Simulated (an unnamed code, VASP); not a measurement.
This is a calculation of CsI for VASP 6.6.1.

The input INCAR:

```
SYSTEM = CsI
ALGO = Normal
EDIFF = 1E-7
ENCUT = 520
GGA = PE
ISIF = 2
ISMEAR = -1
LASPH = .TRUE.
LCHARG = .FALSE.
LREAL = .FALSE.
LWAVE = .FALSE.
NBANDS = 15
NELM = 60
PREC = Accurate
SIGMA = 0.05
```

The input KPOINTS:

```
k-points
0
G
  6 6 6
  0 0 0
```

The input POSCAR:

```
CsI
1.0
    0.0000000000      3.8253633479      3.8253633479
    3.8253633479      0.0000000000      3.8253633479
    3.8253633479      3.8253633479      0.0000000000
Cs I
1 1
Direct
    0.0000000000      0.0000000000      0.0000000000
    0.5000000000      0.5000000000      0.5000000000
```

Potentials or basis: VASP PAW PBE potentials, release 64 (Cs_sv, I).

Command:

```bash
$ cat potpaw_PBE.64/Cs_sv/POTCAR potpaw_PBE.64/I/POTCAR > POTCAR
$ mpirun -np 1 vasp_std > vasp.out
```

Problem. Set up the same calculation for the unnamed code. Potentials there: unnamed-code PAW.

Solution. As run (the cutoff follows the program's own potentials):

File input.yaml:

```yaml
crystal:
  lattice:
    - [0.0, 3.8253633479, 3.8253633479]
    - [3.8253633479, 0.0, 3.8253633479]
    - [3.8253633479, 3.8253633479, 0.0]
  atoms:
    - { symbol: Cs, position: [0.0, 0.0, 0.0] }
    - { symbol: I, position: [0.5, 0.5, 0.5] }
hamiltonian:
  xc: pbe
  pseudopotentials: { kind: paw }
kpoints:
  mp_grid: { grid: [6, 6, 6] }
scf:
  occupations: { method: fermi_dirac, width: 0.05 }
output:
  forces: true
  stress: true
  eigenvalues: true
```

Potentials or basis: unnamed-code PAW.

Launch:

```console
$ dft run input.yaml --threads 1 --pin off --max-ram 3584MiB --backend cpu --events-out ev --progress --plain --runs-dir out
```

Both were run:

|  | VASP | unnamed code | unnamed code less VASP |
| --- | --- | --- | --- |
| gap on the k mesh at the Fermi level (eV) | 4.03 | 4.04 | +0.012 |
| least direct gap on the mesh (eV) | 4.03 | 4.04 | +0.012 |
| pressure (GPa) | 0.8 | 0.8 | -0.02 |

With one functional, cell and mesh, what is left measures potentials, basis and numerics. The two sets of potentials don't hold the same shells in valence.

Caveats: spin-orbit coupling is left out, which moves the levels of the heavy elements. A k mesh can miss the band edges.

Time and hardware:

|  | VASP | unnamed code |
| --- | --- | --- |
| wall time | not given | 1.4 s |
| run on | 1 core | 1 thread |
| processor | Intel Xeon Platinum 8488C (Sapphire Rapids) | Intel Xeon at 2.3 GHz |
| launch command | `mpirun -np 1 vasp_std > vasp.out` | `dft run input.yaml --threads 1 --pin off --max-ram 3584MiB --backend cpu --events-out ev --progress --plain --runs-dir out` |

Each run was timed once on a shared host, so it is rough. A time includes anything else that the run computed. The unnamed code was a development build.
